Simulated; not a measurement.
## Strain response of ZrGeSe

These are results of DFT r2SCAN, scalar-relativistic, plane waves, PAW, not measurements. Settings: 500 eV cutoff, 10×10×4 k-mesh, Gaussian smearing of 0.10 eV, no spin polarisation.

Reference structure (relaxed):

```xyz
6
Lattice="3.7186 0.0000 0.0000 0.0000 3.7186 0.0000 0.0000 0.0000 8.3750" Properties=species:S:1:pos:R:3 pbc="T T T"
Zr    0.0000    1.8593    2.1840
Zr    1.8593    0.0000    6.1910
Ge    0.0000    0.0000    0.0000
Ge    1.8593    1.8593    0.0000
Se    0.0000    1.8593    5.2164
Se    1.8593    0.0000    3.1586
```

Deformation: biaxial strain in the a-b plane, with the length and tilt of c and the atoms relaxed, all within the symmetry that the strain leaves. Energies are extrapolated to zero smearing.

| strain (%) | ΔE (meV/atom) | a (Å) | b (Å) | c (Å) |
| --- | --- | --- | --- | --- |
| -3.0 | 18.8 | 3.607 | 3.607 | 8.842 |
| -1.5 | 4.8 | 3.663 | 3.663 | 8.543 |
| +0.0 | 0.0 | 3.719 | 3.719 | 8.375 |
| +1.5 | 5.8 | 3.774 | 3.774 | 8.272 |
| +3.0 | 22.6 | 3.830 | 3.830 | 8.192 |

(1) What stiffness (1/V) d²E/dε² at zero strain does a cubic fit over all points give?

(2) How does the free axis c answer a small strain?

Answers

(1) A cubic fit gives (1/V) d²E/dε² = 379 GPa at zero strain (twice the biaxial modulus).

(2) Between the innermost points its strain is -1.08 times the applied one.

1 further run of this set didn't finish or converge.

Wall-clock times with 6 atoms in the input, where recorded: r2SCAN single point, 1.7 min on one thread of Arm Neoverse N1; r2SCAN cell relaxation (4 runs), 4.9 to 5.9 min each on one thread of Arm Neoverse V1. Launch command: `dft run input.yaml --threads 1 --pin off --max-ram 2560MiB --backend cpu --events-out ev --progress --plain --runs-dir out`. Each time covers all that its run computed. The hosts were shared, and the program was a development build.
